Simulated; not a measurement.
# How the functional moves the response of KNbO₃ (Pm-3m) (r²SCAN, LDA and PBEsol)

```
CELL_PARAMETERS angstrom
3.99650 0.00000 0.00000
0.00000 3.99650 0.00000
0.00000 0.00000 3.99650
ATOMIC_POSITIONS crystal
K 0.00000 0.00000 0.00000
Nb 0.50000 0.50000 0.50000
O 0.00000 0.50000 0.50000
O 0.50000 0.00000 0.50000
O 0.50000 0.50000 0.00000
```

This cell (12.77 Å³ an atom) was relaxed by PAW under r²SCAN, and each functional gets its own cell relaxed so. Quantity: elastic moduli (Hill averages, relaxed ions; θ_D from sound speeds over directions). The structure is a database entry and needn't be the stable phase.

Runs: (1) r²SCAN, all-electron LAPW, scalar-relativistic; k mesh 6×6×6, strains of ±0.005, fixed occupations, basis error target 0.5 meV/atom. (2) LDA, all-electron LAPW, scalar-relativistic; k mesh 6×6×6, strains of ±0.008, fixed occupations, basis error target 0.5 meV/atom. (3) PBEsol, all-electron LAPW, scalar-relativistic; k mesh 6×6×6, strains of ±0.005, fixed occupations, basis error target 1 meV/atom.

Under r²SCAN: B = 195 GPa, G = 125 GPa, C11 = 424 GPa, C44 = 101 GPa, ν = 0.235, θ_D = 725 K.

Which way does LDA move the volume, and by how much?

a = 3.954 Å, 12.36 Å³ an atom: 3.2 % smaller.

What does LDA give for these quantities?

```tsv
quantity	r²SCAN	LDA	change
B	195 GPa	206 GPa	+5 %
G	125 GPa	125 GPa	under 1 %
C11	424 GPa	454 GPa	+7 %
C44	101 GPa	95.7 GPa	-6 %
ν	0.235	0.247	+5 %
θ_D	725 K	720 K	under 1 %
```

Which way does PBEsol move the volume, and by how much?

a = 3.986 Å, 12.67 Å³ an atom: 0.7 % smaller.

What does PBEsol give for these quantities?

```json
{"quantity": "B", "r²SCAN": "195 GPa", "PBEsol": "190 GPa", "change": "-2 %"}
{"quantity": "G", "r²SCAN": "125 GPa", "PBEsol": "120 GPa", "change": "-4 %"}
{"quantity": "C11", "r²SCAN": "424 GPa", "PBEsol": "418 GPa", "change": "-1 %"}
{"quantity": "C44", "r²SCAN": "101 GPa", "PBEsol": "94.3 GPa", "change": "-7 %"}
{"quantity": "ν", "r²SCAN": "0.235", "PBEsol": "0.240", "change": "+2 %"}
{"quantity": "θ_D", "r²SCAN": "725 K", "PBEsol": "708 K", "change": "-2 %"}
```

Caveats: cubic perovskites of this kind tilt or polarise below some temperature, which these cells can't show.

Wall times with 5 atoms in the input: PBEsol elastic-constant run, 93 s on 2 threads of Intel Xeon Platinum 8488C (Sapphire Rapids); LDA elastic-constant run, 2.6 min on 2 threads of Arm Neoverse V2; r2SCAN elastic-constant run, 3.2 min on 2 threads of Arm Neoverse V2. Launch command: `dft run input.yaml --threads 2 --pin off --max-ram 6144MiB --backend cpu --events-out ev --progress --plain --runs-dir out`. Each time covers all that its run computed. The hosts were shared, so the times are rough. The program was a development build.
